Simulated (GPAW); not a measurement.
A run of GPAW 26.7.0 is set up as follows.

run.py

```python
from ase import Atoms
from ase.dft.bandgap import bandgap
from ase.io import write
from ase.parallel import parprint
from gpaw import GPAW, PW

atoms = Atoms(['As', 'As', 'Ga', 'Ga'],
              cell=[[3.9935904432, 0.0, 0.0],
                    [-1.9967952216, 3.4585507761, 0.0],
                    [0.0, 0.0, 6.58610919]],
              scaled_positions=[[0.6666666667, 0.3333333333, 0.8740159],
                                [0.3333333333, 0.6666666667, 0.3740159],
                                [0.6666666667, 0.3333333333, 0.4999841],
                                [0.3333333333, 0.6666666667, 0.9999841]],
              pbc=True)

calc = GPAW(mode=PW(600),
            xc='LDA',
            kpts={'size': (3, 3, 2), 'gamma': True},
            occupations={'name': 'fermi-dirac', 'width': 0.05},
            magmoms=[[0.0, 0.0, 0.0], [0.0, 0.0, 0.0], [0.0, 0.0, 0.0], [0.0, 0.0, 0.0]],
            soc=True,
            symmetry='off',
            nbands=30,
            convergence={'density': 1e-05, 'energy': 1e-05},
            maxiter=150,
            txt='gpaw.txt')
atoms.calc = calc
energy = atoms.get_potential_energy()
forces = atoms.get_forces()
calc.write('gs.gpw')
write('result.traj', atoms)
parprint(f'Energy: {energy:.6f} eV')
parprint('Forces (eV/A):')
parprint(forces.round(4))
parprint('Moments:')
parprint(calc.get_non_collinear_magnetic_moments().round(3))
parprint('Fermi level:', round(calc.get_fermi_level(), 4), 'eV')
parprint(f'Gap: {bandgap(calc)[0]:.4f} eV, direct: {bandgap(calc, direct=True)[0]:.4f} eV')
```

Potentials or basis: the program's PAW data sets (release 1.2.1) made for this functional, pw.

Launch:

```console
$ OMP_NUM_THREADS=1 mpirun -n 4 gpaw python run.py
```

(1) What does it give for the net moment?

(2) What does it give for the largest force?

(3) Predict the band gap on the k mesh.

## Answers

(1) 0.00 μB per cell.

(2) 0.067 eV/Å.

(3) 0.17 eV, direct.

Caveat: the k mesh is coarse (spacing up to 0.61 Å⁻¹), so the values aren't converged; this program's spin-orbit splittings come out too wide for heavy elements.

The LDA single point with spin-orbit coupling behind this (4 atoms in its input) took 45 s (wall time) on 4 MPI ranks of Arm Neoverse V2. The host was shared with other jobs, which can slow a run.
